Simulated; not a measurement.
Relaxing SrC₂

These are results of DFT r2SCAN, scalar-relativistic, plane waves, PAW, not measurements. Settings: 500 eV cutoff, 8×8×4 k-mesh, Gaussian smearing of 0.02 eV, no spin polarisation.

What was changed: uniaxial strain along a, with b, c and atoms relaxed: +2.0 %.

Command:

```bash
dft run input.yaml --threads 1 --pin off --max-ram 2560MiB --backend cpu --events-out ev --progress --plain --runs-dir out
```

Input:

```yaml
crystal:
  lattice:
    - [4.1829341642, 0.0, 0.0]
    - [0.0, 4.080411268, 0.0]
    - [0.0, 0.0, 6.7715258562]
  atoms:
    - { symbol: Sr, position: [0.0, 0.0, 0.0] }
    - { symbol: Sr, position: [0.5, 0.5, 0.5] }
    - { symbol: C, position: [0.0, 0.0, 0.4079580021] }
    - { symbol: C, position: [0.5, 0.5, 0.0920419979] }
    - { symbol: C, position: [0.5, 0.5, 0.9079580021] }
    - { symbol: C, position: [0.0, 0.0, 0.5920419979] }
basis:
  ecutwfc: 500
kpoints:
  mp_grid: { grid: [8, 8, 4] }
hamiltonian:
  xc: r2scan
scf:
  occupations: { method: gaussian, width: 0.02 }
output:
  forces: true
  stress: true
  eigenvalues: true
relax:
  adjacent_minimum: "off"
  f_tol: 0.008
  max_steps: 40
  cell: { stress_tol: 0.015, fix: [a, angles] }
```

F is the free energy. Steps run on the plane waves of an earlier cell, but the last one, and at times one on the way, on a freshly chosen basis, so a repeated geometry can differ a little in energy. The held parts of the cell keep their stress, so P needn't end at zero.

Steps:

```
step F − F(1) (eV) largest force component (eV/Å) V (Å³/atom) P (GPa)
   1         0.0000                           0.500       19.263     0.21
   2        -0.0026                           0.114       19.369    -0.64
   3        -0.0039                           0.008       19.296    -0.47
   4        -0.0039                           0.002       19.312    -0.51
   5        -0.0039                           0.000       19.308    -0.50
   6        -0.0040                           0.000       19.308    -0.50
```

Relaxed structure:

```xyz
6
Lattice="4.1829 0.0000 0.0000 0.0000 4.0748 0.0000 0.0000 0.0000 6.7968" Properties=species:S:1:pos:R:3 pbc="T T T"
Sr    0.0000    0.0000    0.0000
Sr    2.0915    2.0374    3.3984
C     0.0000    0.0000    2.7719
C     2.0915    2.0374    0.6265
C     2.0915    2.0374    6.1703
C     0.0000    0.0000    4.0249
```

Symmetry: Immm, No. 71, orthorhombic system. The conventional cell has a = 4.075 Å, b = 4.183 Å, c = 6.797 Å, α = 90.00°, β = 90.00°, γ = 90.00°. Around Sr (site symmetry mmm) lie 10 C at 2.77 to 2.99 Å. C (site symmetry mm2) is surrounded by 1 C at 1.25 Å.

The run converged. It took 2.7 min on 1 thread of Arm Neoverse V1, with other jobs on the host, peak memory 0.67 GiB.